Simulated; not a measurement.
CsHgCl₃: enthalpy against pressure

CsHgCl₃, Pm-3m, a = 5.396 Å. The structure is a COD entry; whether it is the stable form wasn't checked. The program: PBE, PAW, 420 eV, Γ-centred 8×8×8 mesh on 5 atoms, Gaussian smearing 0.10 eV; no spin polarisation. Cell and atoms are relaxed at each pressure, and no other structure is tried, so the rows at high pressure may lie past a change of phase. y is the enthalpy over the state at zero pressure; there V0 = 31.422 Å³/atom. The pressures are the targets, met within 0.03 GPa.

| P (GPa) | y (eV/atom) |
| --- | --- |
| -3.0 | -0.6319 |
| 0.0 | 0.0000 |
| 3.0 | 0.5622 |
| 8.0 | ? |
| 15.0 | 2.5112 |
| 30.0 | 4.6101 |
| 60.0 | 8.2570 |

Problem. Fit y = c1 P + c2 P² + c3 P³ to the other rows, say what c1 and c2 mean, and predict the missing value.

Solution. Least squares on the rows shown. y = 0.19091 P − 0.0016206 P² + 1.2212×10⁻⁵ P³. Since dH/dP = V, c1 is V0: 0.19091 eV/GPa × 160.2 = 30.584 Å³ against 31.422; c2 = −V0/(2B0) gives B0 = 59 GPa, where a Birch–Murnaghan fit to the volumes of the same runs (not shown) gives 28 GPa: a cubic over this range folds the higher terms into c2. Above P = −c2/(3 c3) = 44 GPa the cubic's slope, the volume, would rise with pressure, so the form fails there. With a term in P⁴ added, the coefficient of P becomes 0.1993, 4 % more, which shows how far this figure hangs on the form. At P = 8.0 the fit asked for gives 1.4298 eV/atom. The run gave 1.4180 eV/atom, so the fit is 0.0118 eV/atom too high, within the rms miss on the fitted rows (0.0243 eV/atom).

Spin–orbit coupling is left out, which can shift energies with elements as heavy as these.

Symmetry holds off the tilts and polar distortions that many cubic perovskites undergo.

Cost: 7 of the runs behind this (inputs of 5 atoms) needed 27 to 45 s of wall time each (median 35 s), on one thread of Intel Xeon Platinum 8375C (Ice Lake). For example: PBE cell relaxation, 36 s. Launch command: `dft run input.yaml --threads 1 --pin off --max-ram 2560MiB --backend cpu --events-out ev --progress --plain --runs-dir out`. The hosts were shared, and the program was a development build.
